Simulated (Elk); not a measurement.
The system is Li2S.

```
S Li
1.0
     0.00000    2.84450    2.84450
     2.84450    0.00000    2.84450
     2.84450    2.84450    0.00000
S Li
1 2
Direct
  0.00000 0.00000 0.00000
  0.75000 0.75000 0.75000
  0.25000 0.25000 0.25000
```

Base run:

```yaml
Program: Elk 11.2.3 (patched build)
Functional: PBE
Potentials_or_basis: APW+lo converged
rgkmax: 10
k_mesh: 8 × 8 × 8
Occupations: fermi-dirac, width 0.05 eV
Spin: no spin polarisation
```

Its results: band gap on the k mesh 3.39 eV, indirect (least direct gap 4.29 eV).

Question: The run is repeated on the same cell with these changes: functional from PBE to PBEsol. What comes out?

Answer: Band gap on the k mesh 3.22 eV, indirect (least direct gap 4.12 eV).

A k mesh can miss the band edges.

Not every run made on this cell is shown here.

Wall-clock times with 3 atoms in the input: PBEsol single point, 35 s on 8 threads; PBE single point, 59 s on 4 threads. They ran on Arm Neoverse V2. This isn't a like-for-like benchmark. The hosts were shared with other jobs.
